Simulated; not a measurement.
HgBr (Kuzminite): the effect of functional

HgBr (Kuzminite):

```xyz
4
Lattice="-2.3607 2.3607 5.6332 2.3607 -2.3607 5.6332 2.3607 2.3607 -5.6332" Properties=species:S:1:pos:R:3 pbc="T T T"
Hg    0.0000    0.0000    9.9594
Hg    0.0000    0.0000    1.3069
Br    0.0000    0.0000    7.3569
Br    0.0000    0.0000    3.9094
```

The cell isn't the ideal one: volume scaled by 1.04.

Alike in all runs:

```yaml
Program: an electronic-structure code
Task: single point
Potentials_or_basis: built-in PAW
k_mesh: 8 × 8 × 8
Occupations: fermi-dirac, width 0.05 eV
Spin: no spin polarisation
```

| functional | cutoff | gap on the mesh (eV) | pressure (GPa) | largest force (eV/Å) |
| --- | --- | --- | --- | --- |
| LDA | 420 eV (not typed: the program's choice for these potentials) | 1.79 | -3.5 | 0.38 |
| PBEsol | 420 eV (not typed: the program's choice for these potentials) | 1.86 | -1.7 | 0.30 |
| r2SCAN | 500 eV (not typed: the program's choice for these potentials) | ? | ? | ? |

Task: What does the run with functional r2SCAN give?

Result: gap on the mesh 2.24 eV; pressure -0.5 GPa; largest force 0.25 eV/Å.

Caveats: spin-orbit coupling is left out, which moves the levels of the heavy elements; the PAW data sets come from PBE, with cores solved anew for the run's functional, which leaves a small shift of forces and pressure; this functional lacks dispersion, which binds the layers, so the pressure and a relaxed spacing across them are unreliable (some runs).

A k mesh can miss the band edges.

Runs at the PBE level aren't shown here.

Wall time of the runs with 4 atoms in the input: PBEsol single point, 6.6 s; LDA single point, 9.1 s; r2SCAN single point, 17 s. They ran on 2 threads of Arm Neoverse V1. Launch command: `dft run input.yaml --threads 2 --pin off --max-ram 5632MiB --backend cpu --events-out ev --progress --plain --runs-dir out`. The times give a sense of scale, and aren't a controlled comparison. The hosts were shared with other jobs. The program was a development build.
